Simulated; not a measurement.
Relax this structure to zero stress and force, keeping its symmetry:

Space group P4/mmm (No. 123). a = 4.477 Å, b = 4.477 Å, c = 6.324 Å, α = 90.00°, β = 90.00°, γ = 90.00°
```json
{"atom": "Ge", "site": "1a", "symmetry": "4/mmm", "x": "0.0000", "y": "0.0000", "z": "0.0000"}
{"atom": "Te", "site": "1b", "symmetry": "4/mmm", "x": "0.0000", "y": "0.0000", "z": "0.5000"}
{"atom": "Te", "site": "1c", "symmetry": "4/mmm", "x": "0.5000", "y": "0.5000", "z": "0.0000"}
{"atom": "Pb", "site": "1d", "symmetry": "4/mmm", "x": "0.5000", "y": "0.5000", "z": "0.5000"}
```

Theory: DFT PBE+D3(BJ), scalar-relativistic, plane waves, PAW.

Cutoff 420 eV; k points 8×8×6 on the computed 4-atom cell (Γ-centred); Gaussian smearing, width 0.01 eV; no spin polarisation.

**Question.** What does it relax to?

**Answer.** The volume goes down by 1.32 Å³/atom to 30.38 Å³/atom, and the energy falls by 5.5 meV/atom. Final structure:
```xyz
4
Lattice="4.4146 0.0000 0.0000 0.0000 4.4146 0.0000 0.0000 0.0000 6.2351" Properties=species:S:1:pos:R:3 pbc="T T T"
Ge    0.0000    0.0000    0.0000
Te    0.0000    0.0000    3.1175
Te    2.2073    2.2073    0.0000
Pb    2.2073    2.2073    3.1175
```

Course of the relaxation (steps run on the plane waves of an earlier cell, and the basis is chosen afresh near the end, so energy and pressure can step there; trial steps that raised the energy were taken back; energies are free energies):

| step | E − E_final (meV/atom) | P (GPa) | V (Å³/atom) |
| --- | --- | --- | --- |
| 1 | 5.5 | -1.02 | 31.70 |
| 2 | 0.3 | -0.42 | 30.68 |
| 3 | 0.5 | 0.68 | 30.01 |
| 4 | -0.2 | -0.07 | 30.42 |
| 5 | -0.2 | 0.00 | 30.38 |
| 6 | 0.0 | 0.00 | 30.38 |

Spin–orbit coupling is left out, which can shift energies with elements as heavy as these. An atom lies near a switch of its D3 coefficient C6 between reference coordination numbers, so the dispersion energy changes steeply there and can make or shift the minimum.

Cost: 1 run of about 1.2 core-minutes, on Arm Neoverse V2 (shared hosts).